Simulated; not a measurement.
# HfBe2: how well frozen cores do

The same cell of HfBe2 is computed with LAPW, all electrons, PAW on the default files and all-electron PAW on datasets made for the crystal, to set the results side by side.

Computed with an electronic-structure code (DFT r²SCAN, scalar-relativistic, unless a step's input says otherwise).

### Step 1. The starting structure

Symmetry: P6/mmm, No. 191, hexagonal system. The conventional cell has a = 3.780 Å, b = 3.780 Å, c = 3.170 Å, α = 90.00°, β = 90.00°, γ = 120.00°. Hf (site symmetry 6/mmm) is surrounded by 12 Be at 2.70 Å. Be (site symmetry -6m2) is surrounded by 3 Be at 2.18 Å.

Coordinates:

```
CELL_PARAMETERS angstrom
3.77950 0.00000 0.00000
-1.88975 3.27314 0.00000
0.00000 0.00000 3.16996
ATOMIC_POSITIONS crystal
Hf 0.00000 0.00000 0.00000
Be 0.33333 0.66667 0.50000
Be 0.66667 0.33333 0.50000
```

Structure from a Materials Project entry, not relaxed further.

Atoms are numbered in the order of the input: Hf1, Be2, Be3.

### Step 2. LAPW, all electrons

input.yaml reads:

```yaml
crystal:
  lattice:
    - [3.7795013321, 0.0, 0.0]
    - [-1.889750666, 3.2731441672, 0.0]
    - [0.0, 0.0, 3.1699582]
  atoms:
    - { symbol: Hf, position: [0.0, 0.0, 0.0] }
    - { symbol: Be, position: [0.3333333333, 0.6666666667, 0.5] }
    - { symbol: Be, position: [0.6666666667, 0.3333333333, 0.5] }
kpoints:
  mp_grid: { grid: [11, 11, 12] }
  band_path:
    path:
      - [0.0, 0.0, 0.0]
      - [0.5, 0.0, 0.0]
      - [0.3333333333, 0.3333333333, 0.0]
      - [0.0, 0.0, 0.0]
      - [0.0, 0.0, 0.5]
      - [0.5, 0.0, 0.5]
      - [0.3333333333, 0.3333333333, 0.5]
      - [0.0, 0.0, 0.5]
      - [0.5, 0.0, 0.5]
    npoints: 14
scf:
  occupations: { method: fermi_dirac, width: 0.08 }
hamiltonian:
  xc: r2scan
  pseudopotentials: { kind: all_electron, lapw: { basis_error: 0.001 } }
output:
  forces: true
  stress: true
  eigenvalues: true
  populations: true
  dos: { projected: true, de: 0.2, e_range: [-14, 8] }
```

The run is started by

```bash
$ dft run input.yaml --threads 1 --pin off --max-ram 4096MiB --backend cpu --events-out ev --progress --plain --runs-dir out
```

### Step 3. PAW on the default files

input.yaml, as its differences from that of step 2:

```diff
@@ -27,3 +27,3 @@
   xc: r2scan
-  pseudopotentials: { kind: all_electron, lapw: { basis_error: 0.001 } }
+  pseudopotentials: { kind: paw }
 output:
@@ -32,3 +32,9 @@
   eigenvalues: true
+  efg: { contact_densities: true }
   populations: true
+  bader: true
   dos: { projected: true, de: 0.2, e_range: [-14, 8] }
+  write_density: true
+  write_potential: true
+  elf: true
+  volumetric_format: npy
```

### Step 4. All-electron PAW on datasets made for the crystal

input.yaml, as its differences from that of step 3:

```diff
@@ -22,3 +22,3 @@
       - [0.5, 0.0, 0.5]
-    npoints: 14
+    npoints: 8
 scf:
@@ -27,3 +27,3 @@
   xc: r2scan
-  pseudopotentials: { kind: paw }
+  pseudopotentials: { kind: all_electron, datasets: crystal }
 output:
@@ -33,8 +33 @@
   efg: { contact_densities: true }
-  populations: true
-  bader: true
-  dos: { projected: true, de: 0.2, e_range: [-14, 8] }
-  write_density: true
-  write_potential: true
-  elf: true
-  volumetric_format: npy
```

(Steps that only read results are left out.)

Q: Predict the outcome of this session. Wanted: pressure; gap; highest ELF.

As calculated:

```
         quantity                                              value
         pressure  LAPW -0.11, PAW -0.11, crystal datasets -0.10 GPa
       gap (LAPW)                                               none
highest ELF (PAW)                               0.80, 1.10 Å from Be
```

What this shows: The pressure is within half a GPa of zero, so the volume is close to equilibrium at this level. There is no gap at this level; the crystal is a metal here. Within 0.3 eV of the Fermi level the largest projected share is Hf 5d (95 %). The projection holds only the free atom's occupied shells (Hf 6s, Hf 5d, Be 2s in this range). The field gradient at Hf1, the largest by crystal datasets, is -25.44 by PAW and -25.06 by crystal datasets (10²¹ V/m²), within 5 %. Spin–orbit coupling is left out, which moves gradients at and beside heavy atoms by some per cent and at worst by a factor of two. PAW lies less than 0.01 GPa from LAPW in pressure. Spin-orbit coupling is left out, though the cell holds Hf; in elements this heavy it can shift bands and gaps by tenths of an eV.

Run times: 3 timed runs behind this (inputs of 3 atoms) took 31 to 73 s of wall time each, on one thread of Arm Neoverse V2. The hosts were shared, so the times are rough. The program was a development build.
